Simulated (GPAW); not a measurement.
# TaRu (Pm-3m) in GPAW: equation of state

Aim: energy against volume of TaRu in PBE, for its equilibrium volume and stiffness.

All numbers are computed with GPAW 26.7.0; they aren't measurements. Logs are shortened: lines on timing, memory, paths and dates and some standing lists are left out, and cuts for length are marked. The log counts tension as positive stress, the text compression.

### 1 Starting point

It takes space group Pm-3m (No. 221, cubic). The conventional cell has a = 3.187 Å, b = 3.187 Å, c = 3.187 Å, α = 90.00°, β = 90.00°, γ = 90.00°. Ta (site symmetry m-3m) has 8 Ru at 2.76 Å as nearest neighbours. Ru (site symmetry m-3m) is surrounded by 8 Ta at 2.76 Å.

### 2 Equation of state, PBE

The input, run.py:

```python
from ase.eos import EquationOfState
from ase.io import Trajectory, read
from ase.units import GPa
from gpaw import GPAW, PW

atoms = read('TaRu.xyz')

traj = Trajectory('eos.traj', 'w')
volumes, energies = [], []
for x in [0.94, 0.96, 0.98, 1.0, 1.02, 1.04, 1.06]:
    a = atoms.copy()
    a.set_cell(atoms.cell * x**(1 / 3), scale_atoms=True)
    calc = GPAW(mode=PW(600),
                xc='PBE',
                kpts={'size': (8, 8, 8), 'gamma': True},
                occupations={'name': 'fermi-dirac', 'width': 0.05},
                nbands=28,
                convergence={'density': 1e-05, 'energy': 1e-05},
                maxiter=150,
                txt=f'eos-{x:.2f}.txt')
    a.calc = calc
    energies.append(a.get_potential_energy(force_consistent=True))
    volumes.append(a.get_volume())
    p = -a.get_stress()[:3].mean() / GPa
    calc.write(f'eos-{x:.2f}.gpw')
    traj.write(a)
    print(f'{x:.2f} {volumes[-1]:10.4f} A^3 {energies[-1]:14.6f} eV {p:9.3f} GPa', flush=True)

v0, e0, B = EquationOfState(volumes, energies, eos='birchmurnaghan').fit()
print(f'V0 = {v0:.4f} A^3, E0 = {e0:.6f} eV, B0 = {B / GPa:.2f} GPa')
```

The input, TaRu.xyz:

```xyz
2
Lattice="3.1870000000 0.0000000000 0.0000000000 0.0000000000 3.1870000000 0.0000000000 0.0000000000 0.0000000000 3.1870000000" Properties=species:S:1:pos:R:3 pbc="T T T"
Ta     1.5935000000      1.5935000000      1.5935000000
Ru     0.0000000000      0.0000000000      0.0000000000
```

Potentials or basis: GPAW PAW data sets (gpaw-data 1.2.1), pw.

Command:

```sh
$ OMP_NUM_THREADS=1 python run.py
```

The log of the run:

```text
__  _  _
 | _ |_)|_||  |
 |__||  | ||/\| - 26.7.0

Input parameters:
  mode=PW(ecut=600.0),
  convergence={'density': 1e-05, 'energy': 1e-05},
  kpts=MonkhorstPack(size=(8, 8, 8), gamma=True),
  maxiter=150,
  nbands=28,
  occupations=Occupations(name='fermi-dirac', width=0.05),
  xc=XC(name='PBE')

Diagonalizing LCAO Hamiltonian
Converting LCAO to pw mode
   .-------.
  /|       |
 * |       |
 | |  Ta   |
 | .-------.
 |/       /
 Ru------*

Atoms  # Å, Bohr magnetons
|   | symbol |        x |        y |        z |    initial magnetic moments |
|---|--------|----------|----------|----------|-----------------------------|
| 0 |     Ta | 1.560970 | 1.560970 | 1.560970 | ( 0.0000,  0.0000,  0.0000) |
| 1 |     Ru | 0.000000 | 0.000000 | 0.000000 | ( 0.0000,  0.0000,  0.0000) |

Unit cell  # Å
| periodic |        x |        y |        z |  lengths |    angles |
|----------|----------|----------|----------|----------|-----------|
|      yes | 3.121941 | 0.000000 | 0.000000 | 3.121941 | 90.000000 |
|      yes | 0.000000 | 3.121941 | 0.000000 | 3.121941 | 90.000000 |
|      yes | 0.000000 | 0.000000 | 3.121941 | 3.121941 | 90.000000 |

Number of symmetries: 48
Symmetry operations  # r_c * U_cc + t_c -> r_c
|    | kind |            matrix            |
|----|------|------------------------------|
|  0 |  E   |  1, 0, 0,  0, 1, 0,  0, 0, 1 |
|  1 |  σ   |  1, 0, 0,  0, 1, 0,  0, 0,-1 |
|  2 |  σ   |  1, 0, 0,  0, 0, 1,  0, 1, 0 |
|  3 |  C4  |  1, 0, 0,  0, 0, 1,  0,-1, 0 |
|  4 |  C4  |  1, 0, 0,  0, 0,-1,  0, 1, 0 |
|  5 |  σ   |  1, 0, 0,  0, 0,-1,  0,-1, 0 |
|  6 |  σ   |  1, 0, 0,  0,-1, 0,  0, 0, 1 |
|  7 |  C2  |  1, 0, 0,  0,-1, 0,  0, 0,-1 |
|  8 |  σ   |  0, 1, 0,  1, 0, 0,  0, 0, 1 |
|  9 |  C2  |  0, 1, 0,  1, 0, 0,  0, 0,-1 |
| 10 |  C3  |  0, 1, 0,  0, 0, 1,  1, 0, 0 |
| 11 |  S6  |  0, 1, 0,  0, 0, 1, -1, 0, 0 |
| 12 |  S6  |  0, 1, 0,  0, 0,-1,  1, 0, 0 |
| 13 |  C3  |  0, 1, 0,  0, 0,-1, -1, 0, 0 |
| 14 |  C4  |  0, 1, 0, -1, 0, 0,  0, 0, 1 |
| 15 |  S4  |  0, 1, 0, -1, 0, 0,  0, 0,-1 |
| 16 |  C3  |  0, 0, 1,  1, 0, 0,  0, 1, 0 |
| 17 |  S6  |  0, 0, 1,  1, 0, 0,  0,-1, 0 |
| 18 |  σ   |  0, 0, 1,  0, 1, 0,  1, 0, 0 |
| 19 |  C4  |  0, 0, 1,  0, 1, 0, -1, 0, 0 |
| 20 |  C2  |  0, 0, 1,  0,-1, 0,  1, 0, 0 |
| 21 |  S4  |  0, 0, 1,  0,-1, 0, -1, 0, 0 |
| 22 |  S6  |  0, 0, 1, -1, 0, 0,  0, 1, 0 |
| 23 |  C3  |  0, 0, 1, -1, 0, 0,  0,-1, 0 |
| 24 |  S6  |  0, 0,-1,  1, 0, 0,  0, 1, 0 |
| 25 |  C3  |  0, 0,-1,  1, 0, 0,  0,-1, 0 |
| 26 |  C4  |  0, 0,-1,  0, 1, 0,  1, 0, 0 |
| 27 |  σ   |  0, 0,-1,  0, 1, 0, -1, 0, 0 |
| 28 |  S4  |  0, 0,-1,  0,-1, 0,  1, 0, 0 |
| 29 |  C2  |  0, 0,-1,  0,-1, 0, -1, 0, 0 |
| 30 |  C3  |  0, 0,-1, -1, 0, 0,  0, 1, 0 |
| 31 |  S6  |  0, 0,-1, -1, 0, 0,  0,-1, 0 |
| 32 |  C4  |  0,-1, 0,  1, 0, 0,  0, 0, 1 |
| 33 |  S4  |  0,-1, 0,  1, 0, 0,  0, 0,-1 |
| 34 |  S6  |  0,-1, 0,  0, 0, 1,  1, 0, 0 |
| 35 |  C3  |  0,-1, 0,  0, 0, 1, -1, 0, 0 |
| 36 |  C3  |  0,-1, 0,  0, 0,-1,  1, 0, 0 |
| 37 |  S6  |  0,-1, 0,  0, 0,-1, -1, 0, 0 |
| 38 |  σ   |  0,-1, 0, -1, 0, 0,  0, 0, 1 |
| 39 |  C2  |  0,-1, 0, -1, 0, 0,  0, 0,-1 |
| 40 |  σ   | -1, 0, 0,  0, 1, 0,  0, 0, 1 |
| 41 |  C2  | -1, 0, 0,  0, 1, 0,  0, 0,-1 |
| 42 |  C2  | -1, 0, 0,  0, 0, 1,  0, 1, 0 |
| 43 |  S4  | -1, 0, 0,  0, 0, 1,  0,-1, 0 |
| 44 |  S4  | -1, 0, 0,  0, 0,-1,  0, 1, 0 |
| 45 |  C2  | -1, 0, 0,  0, 0,-1,  0,-1, 0 |
| 46 |  C2  | -1, 0, 0,  0,-1, 0,  0, 0, 1 |
| 47 |  i   | -1, 0, 0,  0,-1, 0,  0, 0,-1 |

BZ-sampling:
  Number of BZ points: 512
  Number of IBZ points: 35

  Monkhorst-Pack size: [8, 8, 8]
  Monkhorst-Pack shift: [0.0625, 0.0625, 0.0625]

K-points  # in reciprocal-cell coordinates
|     |                                coordinates |     weight |
|-----|--------------------------------------------|------------|
|   0 | (  0.00000000,   0.00000000,   0.00000000) | 0.00195312 |
|   1 | (  0.12500000,   0.00000000,   0.00000000) | 0.01171875 |
|   2 | (  0.12500000,   0.12500000,   0.00000000) | 0.02343750 |
|   3 | (  0.12500000,   0.12500000,   0.12500000) | 0.01562500 |
|   4 | (  0.25000000,   0.00000000,   0.00000000) | 0.01171875 |
|   5 | (  0.25000000,   0.12500000,   0.00000000) | 0.04687500 |
|   6 | (  0.25000000,   0.12500000,   0.12500000) | 0.04687500 |
|   7 | (  0.25000000,   0.25000000,   0.00000000) | 0.02343750 |
|   8 | (  0.25000000,   0.25000000,   0.12500000) | 0.04687500 |
|   9 | (  0.25000000,   0.25000000,   0.25000000) | 0.01562500 |
| ... |                                            |            |
|  34 | (  0.50000000,   0.50000000,   0.50000000) | 0.00195312 |

Plane wave coefficients: 1064
Cutoff: 600.0 eV

Spin-components: 1 (collinear spins)
Bands:           28
Projectors:      12
Spin-degeneracy: 2
Datatype:        complex128

Parallelization:
  kpt:    1
  domain: 1
  band:   1

Density:
  Valence electrons: 29.0
  Components: 1
  Grid points: [18 18 18]
  Charge: 0.0  # |e|

Potential:
  Grid points: [18 18 18]

species:
  Ta:
    name:    Tantalum
    Z:       73.0
    valence: 13
    core:    60
    charge:  0.0  # [|e|]
    compensation charges:
      type: gauss
      rc: 0.42  # [Å]
      lmax: 2
    cutoffs:
      filter: 2.36  # [Å]
      core: 3.45  # [Å]
    projectors
    | kind |    occ | energy [eV] | rcut [Å] |
    |------|--------|-------------|----------|
    |   5s |  2.000 |     -72.790 |    1.365 |
    |   6s |  2.000 |      -5.429 |    1.365 |
    |   5p |  6.000 |     -39.427 |    1.349 |
    |   6p |  0.000 |      -1.396 |    1.349 |
    |   5d |  3.000 |      -3.603 |    1.307 |
    |    d |        |      23.609 |    1.307 |

    Using partial waves for Ta as LCAO basis

  Ru:
    name:    Ruthenium
    Z:       44.0
    valence: 16
    core:    28
    charge:  0.0  # [|e|]
    compensation charges:
      type: gauss
      rc: 0.39  # [Å]
      lmax: 2
    cutoffs:
      filter: 2.16  # [Å]
      core: 1.30  # [Å]
    projectors
    | kind |    occ | energy [eV] | rcut [Å] |
    |------|--------|-------------|----------|
    |   4s |  2.000 |     -76.316 |    1.281 |
    |   5s |  1.000 |      -4.236 |    1.281 |
    |   4p |  6.000 |     -46.423 |    1.286 |
    |   5p |  0.000 |      -0.913 |    1.286 |
    |   4d |  7.000 |      -5.203 |    1.254 |
    |    d |        |      22.008 |    1.254 |

    Using partial waves for Ru as LCAO basis

Reference energy: -547417.566384  # eV

eigensolver:
  PPCG
  Converge bands: occupied
  niter=2

density mixing:
  MSR1-Mixer
  Pratt-step length: 0.05
  Maximum mixing coefficient: 0.75
  Old densities: 10
  SVD Regularization: 0.005
  Good broyden scale: 1.0
  Trust region scale: 1.0
  Backstep threshold: 4.0
  History deletion threshold: 6.0
  Fourier metric: weight=20.0, sigma=0.015

occupation numbers:
  Fermi-Dirac:
    width: 0.0500  # eV

poisson solver:
  ecut: 4800.0  # eV

xc functional:
  name: PBE with 2 nearest neighbor stencil

convergence criteria:
- Maximum integral of absolute [dens]ity change: 1e-05 electrons / valence electron
- Maximum [total energy] change in last 3 cyles: 1e-05 eV / valence electron
- Maximum integral of absolute [eigenst]ate change: 4e-08 eV^2 / valence electron
maximum number of iterations: 150

SCF iterations
|iter     | |      energy | eigst |  dens |
|---------|-|-------------|-------|-------|
|iter:   1| |  -21.096835 | +0.13 |       |
|iter:   2| |  -20.582145 | -2.67 | -1.08 |
|iter:   3| |  -19.960520 | -2.24 | -1.17 |
|iter:   4| |  -19.814061 | -2.52 | -1.47 |
|iter:   5| |  -19.799160 | -3.37 | -1.82 |
|iter:   6| |  -19.801147 | -4.03 | -2.27 |
|iter:   7| |  -19.801054 | -5.37 | -2.87 |
|iter:   8| |  -19.801057c| -7.49c| -3.84 |
|iter:   9| |  -19.801059c| -7.54c| -4.28 |
|iter:  10| |  -19.801059c| -8.80c| -5.16c|

Converged in 10 steps
Energy contributions relative to reference atoms: (reference = -547417.566384)

Energy contributions:
  Kinetic:          15.540297
  Coulomb:         -18.615388
  Zero:             -0.385153
  External:          0.000000
  Xc:              -16.328251
  Entropy:          -0.025126
  Spinorbit:         0.000000
  ----------------------------
  Free energy:     -19.813622
  Extrapolated:    -19.801059

dipole moment: (-10.889453, -10.889453, -10.889453)  # |e|*Ang

Fermi level: 14.123
Eigenvalues  # (at kpt = [0.000, 0.000, 0.000])
| band index |      eig [eV] | occ [0-2] |
|------------|---------------|-----------|
|          0 |       -59.135 |     2.000 |
|        ... |               |           |
|          6 |       -20.862 |     2.000 |
|          7 |       -20.862 |     2.000 |
|          8 |         5.058 |     2.000 |
|          9 |         7.828 |     2.000 |
|         10 |         7.828 |     2.000 |
|         11 |        11.607 |     2.000 |
|         12 |        11.607 |     2.000 |
|         13 |        11.607 |     2.000 |
|         14 |        15.141 |     0.000 |
|         15 |        15.141 |     0.000 |
|         16 |        18.418 |     0.000 |
|         17 |        18.418 |     0.000 |
|         18 |        18.418 |     0.000 |
|         19 |        22.531 |     0.000 |
|         20 |        22.531 |     0.000 |
|         21 |        22.531 |     0.000 |
|        ... |               |           |
|         27 |        34.630 |     0.000 |

No gap
No difference between direct/indirect transitions

Stress tensor  # eV/Ang^3
|         x |         y |         z |
|-----------|-----------|-----------|
| -0.088669 |  0.000000 |  0.000000 |
|  0.000000 | -0.088669 |  0.000000 |
|  0.000000 |  0.000000 | -0.088669 |

# Writing to eos-0.94.gpw (mode='')
```

Run time: 2.3 min. Hardware: 1 thread of Arm Neoverse V1, shared host; peak memory 0.19 GiB.

What came out:

| Quantity | Value |
| --- | --- |
| Equilibrium volume | 16.02 Å³/atom |
| Bulk modulus | 249 GPa |
| Pressure derivative of the bulk modulus | 4.3 |

Energy against volume, from the lowest point:
```csv
volume (Å³/atom),energy (meV/atom)
15.214,33.15
15.538,10.61
15.861,0.00
16.185,0.13
16.509,9.92
16.833,28.39
17.156,54.62
```
